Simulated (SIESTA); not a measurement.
Write the native input for SIESTA 5.4.2 that does the following.

- Task: single point
- Functional: PBEsol
- Potentials or basis: PseudoDojo 0.4 standard (PBEsol files)
- Basis: DZP (energy shift 0.003 Ry; two zetas on semicore shells)
- Grid cutoff: 800 Ry
- Energy shift: 0.003 Ry
- k mesh: 7 × 7 × 7
- Occupations: fermi-dirac, width 0.05 eV
- Spin: no spin polarisation

In2Au:

```xyz
3
Lattice="0.0000 3.2510 3.2510 3.2510 0.0000 3.2510 3.2510 3.2510 0.0000" Properties=species:S:1:pos:R:3 pbc="T T T"
Au    0.0000    0.0000    0.0000
In    4.8765    4.8765    4.8765
In    1.6255    1.6255    1.6255
```

One way to write it, as run:

In2Au.fdf

```
SystemName                      In2Au
SystemLabel                     In2Au
NumberOfSpecies                 2
NumberOfAtoms                   3
%block ChemicalSpeciesLabel
  1  79 Au
  2  49 In
%endblock ChemicalSpeciesLabel

LatticeConstant                 1.0 Ang
%block LatticeVectors
     0.0000000000     3.2510000000     3.2510000000
     3.2510000000     0.0000000000     3.2510000000
     3.2510000000     3.2510000000     0.0000000000
%endblock LatticeVectors
AtomicCoordinatesFormat         Fractional
%block AtomicCoordinatesAndAtomicSpecies
     0.0000000000     0.0000000000     0.0000000000  1  Au
     0.7500000000     0.7500000000     0.7500000000  2  In
     0.2500000000     0.2500000000     0.2500000000  2  In
%endblock AtomicCoordinatesAndAtomicSpecies

%block kgrid.MonkhorstPack
    7   0   0  0.0
    0   7   0  0.0
    0   0   7  0.0
%endblock kgrid.MonkhorstPack
XC.Functional                   GGA
XC.Authors                      PBEsol
PAO.BasisSize                   DZP
PAO.EnergyShift                 0.003 Ry
Mesh.Cutoff                     800 Ry
OccupationFunction              FD
ElectronicTemperature           0.05 eV
MaxSCFIterations                120
SCF.MustConverge                false
SCF.Mixer.Method                Pulay
SCF.Mixer.Weight                0.25
SCF.Mixer.History               8
SCF.DM.Tolerance                5.0e-05
SCF.H.Tolerance                 1.0e-03 eV
WriteForces                     true
Charge.Mulliken                 end
%block PAO.Basis
  Au 5
  n=5 0 2
    2.662 0.000
  n=6 0 2
    6.968 0.000
  n=5 1 2
    3.170 0.000
  n=6 1 1
    6.968
  n=5 2 2
    5.436 0.000
  In 4
  n=5 0 2
    6.955 0.000
  n=5 1 2
    9.500 0.000
  n=4 2 2
    4.114 0.000
  n=5 2 1
    9.500
%endblock PAO.Basis
```

Potentials or basis: PseudoDojo 0.4 standard (PBEsol files), DZP (energy shift 0.003 Ry; two zetas on semicore shells).

Launch:

```bash
$ siesta < In2Au.fdf > In2Au.out 2>&1
```

Results of the run:

```yaml
Pressure: 2.4 GPa
Band_gap_on_the_k_mesh: none (metal or under the smearing width)
```

Caveat: short orbitals over semicore shells can move pressures by several GPa; the basis of atomic orbitals isn't converged, which shifts pressures, moduli and gaps.

Run time: 2 min on 1 thread of Arm Neoverse V1, on a shared host, peak memory 0.45 GiB.
